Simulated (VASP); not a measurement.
Wanted: the native input for a VASP 6.6.1 run.

| Quantity | Value |
| --- | --- |
| Task | single point |
| Functional | PBE |
| Potentials or basis | VASP PAW PBE potentials, release 64 (Ni) |
| Cutoff | 520 eV |
| k mesh | 20 × 20 × 20 |
| Occupations | gaussian, width 0.1 eV |
| Spin | no spin polarisation |
| Further INCAR settings | ALGO = Normal; EDIFF = 1e-07; NBANDS = 11 |

The structure of Ni lies in POSCAR:

```
Ni                                      
1.0
   -0.0000000000      1.7379758806      1.7379758806
    1.7379758806      0.0000000000      1.7379758806
    1.7379758806      1.7379758806      0.0000000000
  Ni            
     1
Direct
     0.0000000000000000    0.0000000000000000    0.0000000000000000
```

The cell isn't the ideal one: a relaxed cell with its volume scaled by 0.97.

The input as run:

INCAR

```
PREC = Accurate ; ENCUT = 520
EDIFF = 1E-7 ; ISMEAR = 0
SIGMA = 0.1 ; LREAL = F
LASPH = T ; NELM = 60
ALGO = Normal ; ISIF = 2
LWAVE = F ; LCHARG = F
GGA = PE ; NBANDS = 11
```

KPOINTS

```
Automatic mesh
0
Gamma
  20 20 20
```

Potentials or basis: VASP PAW PBE potentials, release 64 (Ni).

The run is started by

```sh
$ cat potpaw_PBE.64/Ni/POTCAR > POTCAR
$ mpirun -np 1 vasp_std > vasp.out
```

Results of the run:

```json
{"Pressure": "6.6 GPa", "Band gap on the k mesh": "none (metal or under the smearing width)"}
```

Caveat: the run has no spin polarisation.

It took 31 s on 1 thread of Intel(R) Xeon(R) Platinum 8259CL CPU @ 2.50GHz (Skylake/Cascade Lake), on a shared host, peak memory 0.14 GiB.
